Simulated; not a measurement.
**Two states of CaCrF$_{6}$**

```yaml
crystal:
  lattice:
    - [2.64136, 1.52499, 4.67056]
    - [-2.64136, 1.52499, 4.67056]
    - [0.00000, -3.04998, 4.67056]
  atoms:
    - { symbol: Cr, position: [0.00000, 0.00000, 0.00000] }
    - { symbol: Ca, position: [0.50000, 0.50000, 0.50000] }
    - { symbol: F, position: [0.22000, 0.63000, 0.92500] }
    - { symbol: F, position: [0.92500, 0.22000, 0.63000] }
    - { symbol: F, position: [0.63000, 0.92500, 0.22000] }
    - { symbol: F, position: [0.78000, 0.37000, 0.07500] }
    - { symbol: F, position: [0.07500, 0.78000, 0.37000] }
    - { symbol: F, position: [0.37000, 0.07500, 0.78000] }
```

The numbers come from plane-wave PAW DFT: r2SCAN, with U_eff = 4.14 eV on Cr d (all-electron-ortho-atomic projectors), 500 eV, 4×4×4 Γ-centred k points, fermi-dirac occupations (width 0.1 eV). Nothing was relaxed.

State A: no moments (no spin polarisation). State B: Cr1 up (collinear spin).

Question: Which state is lower, and how do they differ?

Answer: State B is lower by 282.3 meV an atom at zero smearing.

| state | free energy (meV/atom) | largest moment in a small sphere (μB) | net moment (μB/cell) | gap on mesh (eV) | pressure (GPa) | largest force (eV/Å) |
| --- | --- | --- | --- | --- | --- | --- |
| A | 282.2 | 0.00 | 0.00 | 1.38 | -5.8 | 1.34 |
| B | 0.0 | 1.77 | 2.00 | 1.81 | -5.2 | 1.01 |

Origin: a database entry at a rescaled volume. Caveats: the state breaks the symmetry of the cell.

Run times: of two timed runs behind this (inputs of 8 atoms), the shorter took 92 s of wall time and the longer 1.9 min, on one thread (processor not recorded). The program was a development build.
